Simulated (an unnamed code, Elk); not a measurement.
# Code against code: Sn (Fd-3m)

```xyz
2
Lattice="0.0000 3.2333 3.2333 3.2333 0.0000 3.2333 3.2333 3.2333 0.0000" Properties=species:S:1:pos:R:3 pbc="T T T"
Sn    3.2333    3.2333    3.2333
Sn    4.8500    4.8500    4.8500
```

Cell and positions are as listed in the database, not relaxed. Both programs use PBEsol, scalar-relativistic bands, a 8×8×8 mesh for the density and a 12×12×12 mesh for the levels. Elk 11.2.3 with local patches: APW+lo, RKmax 7.5, extra and conduction local orbitals on the fine mesh. The unnamed code: LAPW with a basis error target of 1 meV/atom.

(1) How do the interband spectra along x compare, as means of ε₂ over windows of 3 eV (independent particles; Gaussian lines of σ = 0.15 eV in the unnamed code, Lorentzian lines of half width 0.19 eV in Elk)?

Answers

(1) 

```json
{"window (eV)": "3 to 6", "Elk": "10.45", "unnamed code": "10.99", "unnamed code/Elk": "1.05"}
{"window (eV)": "6 to 9", "Elk": "1.78", "unnamed code": "1.63", "unnamed code/Elk": "0.91"}
{"window (eV)": "9 to 12", "Elk": "0.58", "unnamed code": "0.51", "unnamed code/Elk": "0.88"}
{"window (eV)": "12 to 15", "Elk": "0.23", "unnamed code": "0.20", "unnamed code/Elk": "0.86"}
{"window (eV)": "15 to 18", "Elk": "0.10", "unnamed code": "0.07", "unnamed code/Elk": "–"}
```

Lorentzian tails move some weight between windows, most of all next to a gap or a strong peak.

Limits of these numbers: these sums move with the mesh, by several per cent and more for small sheets; Fermi surface not resolved by the mesh.

Wall-clock times with 2 atoms in the input: PBEsol band structure in the unnamed code, 34 s on one thread of Intel Xeon 6975P-C (Granite Rapids). Time covers all that its run computed. The hosts were shared, and the unnamed code was a development build.
